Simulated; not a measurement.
Write the native input for the program that does the following.

- Task: relaxation of cell and atoms
- Functional: LDA
- Potentials or basis: built-in PAW
- Cutoff: 420 eV (not typed: the program's choice for these potentials)
- k mesh: 9 × 9 × 5
- Occupations: fermi-dirac, width 0.05 eV
- Spin: no spin polarisation

Crystal: TiSeS.

```xyz
3
Lattice="3.4883 0.0000 0.0000 -1.7441 3.0209 0.0000 0.0000 0.0000 6.1819" Properties=species:S:1:pos:R:3 pbc="T T T"
Se    1.7441    1.0070    1.5035
Ti    0.0000    2.0140    6.0952
S     0.0000    0.0000    4.7651
```

The cell comes from a database or a generator and needn't be the stable form of this composition.

The input as run:

input.yaml

```yaml
crystal:
  lattice:
    - [3.4882679803, 0.0, 0.0]
    - [-1.7441339901, 3.0209286861, 0.0]
    - [0.0, 0.0, 6.18189375]
  atoms:
    - { symbol: Se, position: [0.6666666667, 0.3333333333, 0.24321068] }
    - { symbol: Ti, position: [0.3333333333, 0.6666666667, 0.9859768] }
    - { symbol: S, position: [0.0, 0.0, 0.77081351] }
hamiltonian:
  xc: lda
  pseudopotentials: { kind: paw }
kpoints:
  mp_grid: { grid: [9, 9, 5] }
scf:
  occupations: { method: fermi_dirac, width: 0.05 }
output:
  forces: true
  stress: true
  eigenvalues: true
relax:
  f_tol: 0.01
  max_steps: 40
  cell: { stress_tol: 0.05 }
```

Potentials or basis: built-in PAW.

Launch:

```sh
$ dft run input.yaml --threads 2 --pin off --max-ram 5632MiB --backend cpu --events-out ev --progress --plain --runs-dir out
```

Results of the run:

| Item | Value |
| --- | --- |
| Relaxed volume | 18.61 Å³/atom |
| Relaxed cell | a = 3.375 Å, b = 3.375 Å, c = 5.660 Å, α = 90.00°, β = 90.00°, γ = 120.00° |
| Space group after relaxing (to 0.05 Å) | P3m1 (No. 156) |
| Energy gained by relaxing | 42.3 meV/atom |
| Ionic steps | 8 |
| Pressure after relaxing | 0.0 GPa |
| Largest force after relaxing | 0.004 eV/Å |
| Band gap on the k mesh | none (metal or under the smearing width) |

Caveat: the plane-wave basis is chosen anew once the cell has moved, so the energies of steps on either side of that aren't comparable; the PAW data sets come from PBE, with cores solved anew for the run's functional, which leaves a small shift of forces and pressure.

Wall time 61 s on 2 threads of Intel(R) Xeon(R) Processor @ 2.50GHz (Skylake/Cascade Lake), with other jobs on the host, peak memory 0.45 GiB.
